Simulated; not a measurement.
LaSe and LaSb: one element swapped

```
CELL_PARAMETERS angstrom
0.00000 2.99595 2.99595
2.99595 0.00000 2.99595
2.99595 2.99595 0.00000
ATOMIC_POSITIONS crystal
La 0.00000 0.00000 0.00000
Se 0.50000 0.50000 0.50000
```

Computed with plane-wave PAW DFT: PBEsol, 420 eV cutoff, 10×10×10 Γ-centred mesh, fermi-dirac occupations of width 0.100 eV. Spin: none. Single points at fixed atoms.

Now every Se is replaced by Sb on the same fractional sites, and the cell goes from 26.89 to 34.04 Å³ an atom (a = 4.583 Å, b = 4.583 Å, c = 4.583 Å, α = 60.00°, β = 60.00°, γ = 60.00°; 9×9×9 Γ-centred mesh, fermi-dirac occupations of width 0.100 eV).

Q: How do gap, charges, pressure and binding respond?

A: The runs give:

```csv
quantity,LaSe,LaSb
pressure (GPa),1.2,-0.8
formation energy (eV/atom),-2.025,-1.254
```

Mean Bader charges in e: Se -1.42 becomes Sb -1.45; La +1.42 → +1.45. Sb is less electronegative than Se (Pauling 2.05 against 2.55), and the charges barely move, though the count of outer electrons changes by -1 a site. Neither shows a clear gap on its mesh. At these unrelaxed cells the formation energy of LaSe is the lower, by 0.77 eV an atom.

Origins: LaSe, a known structure type with other elements put in, at an estimated volume; LaSb, a database entry at a slightly scaled volume. An invented cell need not be a known compound.

Caveats: atoms and cells are not relaxed; pressure is positive in compression; a dash marks a value that doesn't apply or isn't given.

Cost: of two timed runs behind this (inputs of 2 atoms), the shorter took 11 s of wall time and the longer 12 s, on one thread (processor not recorded). The program was a development build.
